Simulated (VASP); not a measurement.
# AlP (F-43m) in VASP: notebook, part 2 of 2

VASP 6.6.1. Earlier steps stand in the parts before.

## Step 3: Single point, PBEsol

INCAR

```
SYSTEM = AlP
PREC = Accurate ; ENCUT = 500
EDIFF = 1E-6 ; ISMEAR = 0
SIGMA = 0.01 ; LREAL = .False.
LASPH = .True. ; NELM = 120
ALGO = Normal ; ISIF = 2
LWAVE = .False. ; LCHARG = .True.
GGA = PS ; LELF = .True.
LVHAR = .True. ; NBANDS = 11
GGA_COMPAT = .False. ; LUSENCCL = .False.
```

KPOINTS

```
Automatic mesh
0
Gamma
  6 6 6
  0 0 0
```

POSCAR

```
AlP
1.0
    0.0000000000      2.7255000000      2.7255000000
    2.7255000000      0.0000000000      2.7255000000
    2.7255000000      2.7255000000      0.0000000000
Al P
1 1
Direct
    0.0000000000      0.0000000000      0.0000000000
    0.2500000000      0.2500000000      0.2500000000
```

Potentials or basis: VASP PAW PBE potentials, release 64 (Al, P).

Started as:

```
$ cat potpaw_PBE.64/Al/POTCAR potpaw_PBE.64/P/POTCAR > POTCAR
$ mpirun -np 1 vasp_std > vasp.out
```

OUTCAR:

```text
SYSTEM = AlP
   PREC = Accurate
   ENCUT = 500
   EDIFF = 1E-6
   ISMEAR = 0
   LREAL = .False.
   LASPH = .True.
   NELM = 120
   ISIF = 2
   GGA = PS

 ion  position               nearest neighbor table
   1  0.000  0.000  0.000-   2 2.36   2 2.36   2 2.36   2 2.36
   2  0.250  0.250  0.250-   1 2.36   1 2.36   1 2.36   1 2.36

  LATTYP: Found a face centered cubic cell.
 ALAT       =     5.4510000000

  Lattice vectors:

 A1 = (   0.0000000000,   2.7255000000,   2.7255000000)
 A2 = (   2.7255000000,   0.0000000000,   2.7255000000)
 A3 = (   2.7255000000,   2.7255000000,   0.0000000000)

Analysis of symmetry for initial positions (statically):
=====================================================================
 Subroutine PRICEL returns:
 Original cell was already a primitive cell.

 Routine SETGRP: Setting up the symmetry group for a
 face centered cubic supercell.

 Subroutine GETGRP returns: Found 24 space group operations
 (whereof 24 operations were pure point group operations)
 out of a pool of 48 trial point group operations.

The static configuration has the point symmetry T_d .

Analysis of symmetry for dynamics (positions and initial velocities):
=====================================================================
 Subroutine PRICEL returns:
 Original cell was already a primitive cell.

 Routine SETGRP: Setting up the symmetry group for a
 face centered cubic supercell.

 Subroutine GETGRP returns: Found 24 space group operations
 (whereof 24 operations were pure point group operations)
 out of a pool of 48 trial point group operations.

The dynamic configuration has the point symmetry T_d .

 Subroutine INISYM returns: Found 24 space group operations
 (whereof 24 operations are pure point group operations),
 and found     1 'primitive' translations

----------------------------------------------------------------------------------------

                                     Primitive cell

  volume of cell :      40.4919

  direct lattice vectors                    reciprocal lattice vectors
     0.000000000  2.725500000  2.725500000    -0.183452578  0.183452578  0.183452578
     2.725500000  0.000000000  2.725500000     0.183452578 -0.183452578  0.183452578
     2.725500000  2.725500000  0.000000000     0.183452578  0.183452578 -0.183452578

  length of vectors
     3.854439064  3.854439064  3.854439064     0.317749185  0.317749185  0.317749185

  position of ions in fractional coordinates (direct lattice)
     0.000000000  0.000000000  0.000000000
     0.250000000  0.250000000  0.250000000

  ion indices of the primitive-cell ions
   primitive index   ion index
                 1           1
                 2           2

----------------------------------------------------------------------------------------

 KPOINTS: Automatic mesh

Automatic generation of k-mesh.
 Grid dimensions read from file:
 generate k-points for:    6    6    6

 Generating k-lattice:

  Cartesian coordinates                     Fractional coordinates (reciprocal lattice)
    -0.030575430  0.030575430  0.030575430     0.166666667  0.000000000  0.000000000
     0.030575430 -0.030575430  0.030575430     0.000000000  0.166666667  0.000000000
     0.030575430  0.030575430 -0.030575430     0.000000000  0.000000000  0.166666667

  Length of vectors
     0.052958198  0.052958198  0.052958198

  Shift w.r.t. Gamma in fractional coordinates (k-lattice)
     0.000000000  0.000000000  0.000000000

 Subroutine IBZKPT returns following result:
 ===========================================

 Found     16 irreducible k-points:

 Following reciprocal coordinates:
            Coordinates               Weight
  0.000000  0.000000  0.000000      1.000000
  0.166667  0.000000  0.000000      8.000000
  0.333333  0.000000  0.000000      8.000000
  0.500000  0.000000  0.000000      4.000000
  0.166667  0.166667  0.000000      6.000000
  0.333333  0.166667  0.000000     24.000000
[... 8 lines left out ...]
 -0.333333  0.333333  0.166667     24.000000
 -0.333333  0.500000  0.166667     12.000000
   k-points           NKPTS =     16   k-points in BZ     NKDIM =     16   number of bands    NBANDS=     11
   number of dos      NEDOS =    301   number of ions     NIONS =      2
   total plane-waves  NPLWV =  21952
   dimension x,y,z NGX =    28 NGY =   28 NGZ =   28
   dimension x,y,z NGXF=    56 NGYF=   56 NGZF=   56
   ions per type =               1   1
   NGX,Y,Z   is equivalent  to a cutoff of  12.08, 12.08, 12.08 a.u.
   NGXF,Y,Z  is equivalent  to a cutoff of  24.15, 24.15, 24.15 a.u.
 SYSTEM =  AlP
   PREC   = accura    normal or accurate (medium, high low for compatibility)
   ISTART =      0    job   : 0-new  1-cont  2-samecut
   ICHARG =      2    charge: 1-file 2-atom 10-const
   ISPIN  =      1    spin polarized calculation?
   LNONCOLLINEAR =      F non collinear calculations
   LSORBIT =      F    spin-orbit coupling
   LASPH  =      T    aspherical Exc in radial PAW
   ENCUT  =  500.0 eV  36.75 Ry    6.06 a.u.   7.03  7.03  7.03*2*pi/ulx,y,z
   NELM   =    120;   NELMIN=  2; NELMDL= -5     # of ELM steps
   EDIFF  = 0.1E-05   stopping-criterion for ELM
   LREAL  =      F    real-space projection
   EDIFFG = 0.1E-04   stopping-criterion for IOM
   NSW    =      0    number of steps for IOM
   IBRION =     -1    ionic relax: 0-MD 1-quasi-New 2-CG
   NFREE  =      0    steps in history (QN), initial steepest desc. (CG)
   ISIF   =      2    stress and relaxation
   ISYM   =      2    0-nonsym 1-usesym 2-fastsym
   POTIM  = 0.5000    time-step for ionic-motion
   TEBEG  =    0.0;   TEEND  =   0.0 temperature during run
   PSTRESS=    0.0 pullay stress
   NELECT =       8.0000    total number of electrons
   NUPDOWN=      -1.0000    fix difference up-down
   EMIN   =  10.00;   EMAX   =-10.00  energy-range for DOS
   EFERMI =   0.00;   METHOD = LEGACY
   ISMEAR =     0;   SIGMA  =   0.01  broadening in eV -4-tet -1-fermi 0-gaus
   EFERMI_NEDOS =   21; number of points for ismear=-14 and -15
   IALGO  =     38    algorithm
   IMIX   =      4    mixing-type and parameters
     AMIX     =   0.40;   BMIX     =  1.00
     AMIX_MAG =   1.60;   BMIX_MAG =  1.00
  volume/ion in A,a.u.               =      20.25       136.63
  Fermi-wavevector in a.u.,A,eV,Ry     =   0.953488  1.801831 12.369596  0.909140
  Thomas-Fermi vector in A             =   2.082148
   LORBIT       =      0    0 simple, 1 ext, 2 COOP (PROOUT), +10 PAW based schemes
   GGA     = PS    functional components
   LHFCALC =     F    Hartree Fock is set to
   AEXX    =    0.0000 exact exchange contribution
   IVDW    =     0    specifies the selected vdW correction
   LEPSILON=     F    determine dielectric tensor
   LRPA    =     F    only Hartree local field effects (RPA)
 non-spin polarized calculation
 Gauss-broadening in eV      SIGMA  =   0.01
  energy-cutoff  :      500.00
  volume of cell :       40.49
 maximum number of plane-waves:      1056
   NGX = 13   NGY = 13   NGZ = 13

 number of electron       8.0000000 magnetization

 Free energy of the ion-electron system (eV)
  ---------------------------------------------------
  ext. energy  EPLUGINS =         0.00000000
  ---------------------------------------------------
  free energy    TOTEN  =       -10.98532232 eV

  energy without entropy =      -10.98532232  energy(sigma->0) =      -10.98532232

 E-fermi :   4.6461     XC(G=0):  -9.3822

 val. band max:        4.5858621876   @ k =   0.0000   0.0000   0.0000
 cond. band min:       6.0106002130   @ k =   0.5000   0.5000   0.0000
 fundamental gap:      1.4247380254
 Fermi energy:         4.6461350006

 k-point     1 :       0.0000    0.0000    0.0000
  band No.  band energies     occupation
      1      -6.9713      2.00000
      2       4.5859      2.00000
      3       4.5859      2.00000
      4       4.5859      2.00000
      5       7.8296      0.00000
      6       9.1014      0.00000
      7       9.1014      0.00000
      8       9.1014      0.00000
      9      13.3911      0.00000
     10      13.3911      0.00000
     11      14.7133      0.00000
[... 197 lines left out ...]
 k-point    16 :      -0.3333    0.5000    0.1667
  band No.  band energies     occupation
      1      -4.5459      2.00000
      2      -0.4970      2.00000
      3       1.6153      2.00000
      4       1.8569      2.00000
      5       7.7869      0.00000
      6       8.8271      0.00000
      7      12.1794      0.00000
      8      12.5542      0.00000
      9      15.7882      0.00000
     10      16.5711      0.00000
     11      17.7992      0.00000

------------------------ aborting loop because EDIFF is reached ----------------------------------------

  FORCE on cell =-STRESS in cart. coord.  units (eV):
  Direction    XX          YY          ZZ          XY          YZ          ZX
  --------------------------------------------------------------------------------------
  -------------------------------------------------------------------------------------
  Total        0.2595929      0.2595929      0.2595929     -0.0000000      0.0000000      0.0000000
  in kB       10.2715233     10.2715233     10.2715233     -0.0000000      0.0000000      0.0000000
  external PRESSURE =      10.2715233 kB  Pullay stress =       0.0000000 kB

 VOLUME and BASIS-vectors are now :
 -----------------------------------------------------------------------------
  energy-cutoff  :      500.00
  volume of cell :       40.49
      direct lattice vectors                 reciprocal lattice vectors
     0.000000000  2.725500000  2.725500000    -0.183452578  0.183452578  0.183452578
     2.725500000  0.000000000  2.725500000     0.183452578 -0.183452578  0.183452578
     2.725500000  2.725500000  0.000000000     0.183452578  0.183452578 -0.183452578

 POSITION                                       TOTAL-FORCE (eV/Angst)
 -----------------------------------------------------------------------------------
      0.00000      0.00000      0.00000         0.000000      0.000000      0.000000
      1.36275      1.36275      1.36275        -0.000000     -0.000000     -0.000000
 -----------------------------------------------------------------------------------
    total drift:                                0.000000      0.000000      0.000000

  FREE ENERGIE OF THE ION-ELECTRON SYSTEM (eV)
  ---------------------------------------------------
  free  energy   TOTEN  =       -10.9853223165 eV

  energy  without entropy=      -10.9853223165  energy(sigma->0) =      -10.98532232
```

stdout:

```text
Offloading initialized ...    1 GPUs detected
 POSCAR found type information on POSCAR AlP
 POSCAR found :  2 types and       2 ions
 scaLAPACK will be used selectively (only on CPU)
 -----------------------------------------------------------------------------
|                                                                             |
|                                                                             |
|     You enforced a specific xc type in the INCAR file but a different       |
|     I HOPE YOU KNOW WHAT YOU ARE DOING!                                     |
|                                                                             |
 -----------------------------------------------------------------------------

 LDA part: xc-table for (Slater+PW92), standard interpolation
 POSCAR, INCAR and KPOINTS ok, starting setup
 FFT: planning ... GRIDC
 FFT: planning ... GRID_SOFT
 FFT: planning ... GRID
 WAVECAR not read
 entering main loop
```

Run time: 20 s. Hardware: 1 × NVIDIA H100 80GB with 1 thread of AMD EPYC 7R13 (Zen 3), shared host; peak memory 1.2 GiB.

What came out:

```
Free energy            : -10.9853 eV
Pressure               : 1.0 GPa
Band gap on the k mesh : 1.42 eV (least direct gap 3.24 eV)
```

Caveat: the PAW data sets were made with another functional, which shifts forces and pressure a little. A hybrid or GW would open this gap; PBEsol tends to underestimate it.

## Step 4: Single point, r2SCAN

POSCAR is that of step 3.

INCAR.step1

```
PREC = Accurate
ENCUT = 550
ISMEAR = 0
SIGMA = 0.01
LREAL = False
LASPH = True
NELM = 120
NBANDS = 11
GGA = PE
ALGO = Normal
EDIFF = 1E-5
LWAVE = True
LCHARG = False
GGA_COMPAT = False
LUSENCCL = False
```

INCAR.step2

```
PREC = Accurate
ENCUT = 550
EDIFF = 1E-6
ISMEAR = 0
SIGMA = 0.01
LREAL = False
LASPH = True
NELM = 120
ALGO = Normal
ISIF = 2
LWAVE = False
LCHARG = False
METAGGA = R2SCAN
LMIXTAU = True
NBANDS = 11
ISTART = 1
GGA_COMPAT = False
LUSENCCL = False
```

KPOINTS

```
regular mesh
0
Gamma
  6 6 6
```

Started as:

```
$ cat potpaw_PBE.64/Al/POTCAR potpaw_PBE.64/P/POTCAR > POTCAR
$ cp INCAR.step1 INCAR
$ mpirun -np 1 vasp_std > vasp.out
$ cp INCAR.step2 INCAR
$ mpirun -np 1 vasp_std > vasp.out
```

It took 37 s on 1 × NVIDIA H100 80GB with 1 thread of AMD EPYC 7R13 (Zen 3), shared host; peak memory 1.2 GiB.

The run converged. Its results:

| Property | Result |
| --- | --- |
| Free energy | -17.2016 eV |
| Pressure | 1.1 GPa |
| Band gap on the k mesh | 1.90 eV (least direct gap 4.05 eV) |

Levels at points of the mesh, in eV from the valence-band top:
```csv
k point,band 1,band 2,band 3,band 4,band 5,band 6,band 7,band 8,band 9
"(0.00, 0.00, 0.00)",-12.02,0.00,0.00,0.00,4.05,4.98,4.98,4.98,9.31
"(0.50, 0.00, 0.00)",-10.26,-5.70,-0.79,-0.79,3.35,5.22,5.22,8.97,12.18
"(0.50, 0.50, 0.00)",-9.56,-5.45,-2.19,-2.19,1.90,2.84,12.04,12.04,12.78
```

Caveat: the PAW data sets were made with another functional, which shifts forces and pressure a little.

## Step 5: Summary

| level | potentials or basis | cutoff (eV) | gap on the mesh (eV) | pressure (GPa) |
| --- | --- | --- | --- | --- |
| LDA | VASP PAW LDA potentials, release 64 (Al, P) | 500 | 1.43 | -0.7 |
| PBEsol | VASP PAW PBE potentials, release 64 (Al, P) | 500 | 1.42 | 1.0 |
| r2SCAN | VASP PAW PBE potentials, release 64 (Al, P) | 550 | 1.90 | 1.1 |

Alike in all rows: task single point; no spin polarisation; cell as given; k mesh 6 × 6 × 6; smearing gaussian 0.01 eV.

Caveats: the PAW data sets were made with another functional, which shifts forces and pressure a little (at least some runs).

Absolute energies hang on the potentials; compare differences alone.

## Step 6: Comparison with measurements

Step 2. Measured gap of AlP: 2.505 eV (indirect; 4.2 K; a printed reference work, data compilation). This calculation gives 1.43 eV (-1.08 eV). The value is that of LDA on a finite k mesh, which can miss the band edges, without temperature or zero-point motion. Semilocal functionals fall short of measured gaps as a rule.
